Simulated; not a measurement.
CuNi: equation of state with PBEsol

The system is CuNi.

```
Cu Ni
1.0
     2.47156    0.00000    0.00000
    -1.23578    2.14044    0.00000
     0.00000    0.00000    4.09997
Cu Ni
1 1
Cartesian
  0.0000 0.0000 2.0500
  1.2358 0.7135 0.0000
```

The cell comes from a database or a generator and needn't be the stable form of this composition.

```json
{
  "Program": "unnamed code",
  "Task": "equation of state",
  "Functional": "PBEsol",
  "Potentials or basis": "built-in PAW",
  "Cutoff": "420 eV",
  "Density cutoff": "1680 eV",
  "k mesh": "12 × 12 × 7",
  "Occupations": "fermi-dirac, width 0.05 eV",
  "Spin": "collinear spin, ferromagnetic start",
  "Starting moments": "[0.6, 1.0] μB"
}
```

The equilibrium volume is 10.78 Å³/atom, the bulk modulus at fixed shape and positions is 200 GPa and the pressure derivative of the bulk modulus is 4.9.

Energy against volume, from the lowest point:
```tsv
volume (Å³/atom)	energy (meV/atom)
10.194	21.61
10.411	8.00
10.628	1.03
10.845	0.00
11.062	4.22
11.279	13.11
11.496	26.13
```

All runs of the series together: 120 s on 2 threads of Intel(R) Xeon(R) Processor @ 2.70GHz, with other jobs on the host.

Caveat: the cell was scaled at fixed shape and fractional positions, which overstates the stiffness of a crystal with free parameters, most of all of layers and chains.
